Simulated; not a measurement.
**Cutoff convergence: Nb3Pb**

System: Nb3Pb, a cell derived from the structure in space group 223 by a strain and random displacements, 8 atoms in the cell.

```xyz
8
Lattice="5.3734 0.0330 -0.0362 0.0330 5.2948 -0.0924 -0.0362 -0.0924 5.2194" Properties=species:S:1:pos:R:3 pbc="T T T"
Nb    2.4099    4.2393    5.0588
Nb    3.9251    3.0231    2.4615
Nb    5.1587    4.2350    4.9937
Nb    3.7611    0.2267    2.5305
Nb    1.0972    1.7176    1.2408
Nb    1.0413    1.5983    3.8757
Pb    1.1192    4.1986    2.5319
Pb    3.7249    1.5305    5.0628
```

The calculation used r²SCAN, plane waves, PAW datasets (generated hard set) in a development build.

k-mesh 2×2×2 Γ-centred; Fermi–Dirac smearing of 0.15 eV; no spin polarisation; no spin–orbit coupling.

| cutoff (eV) | E − E(top) (meV/atom) | pressure at fixed basis (GPa) | corrected pressure (GPa) | rms force change (meV/Å) |
| --- | --- | --- | --- | --- |
| 600 | 4.1 | 8.69 | 8.83 | 1.0 |
| 700 | 1.4 | 8.75 | 8.81 | 0.7 |
| 850 | 0.0 | 8.78 | 8.81 | 0.0 |

Against the 850 eV run, no lower cutoff brings the total energy within 1 meV/atom. Forces lie within 5 meV/Å (rms) from 600 eV on. The pressure at a fixed basis moves by -0.08 GPa at 600 eV.

The k-mesh is coarse, so these values belong to this mesh and can lie far from the converged ones. Spin–orbit coupling is left out, which matters for 6p elements such as Tl, Pb and Bi. Potentials made with PBE were used with another functional.
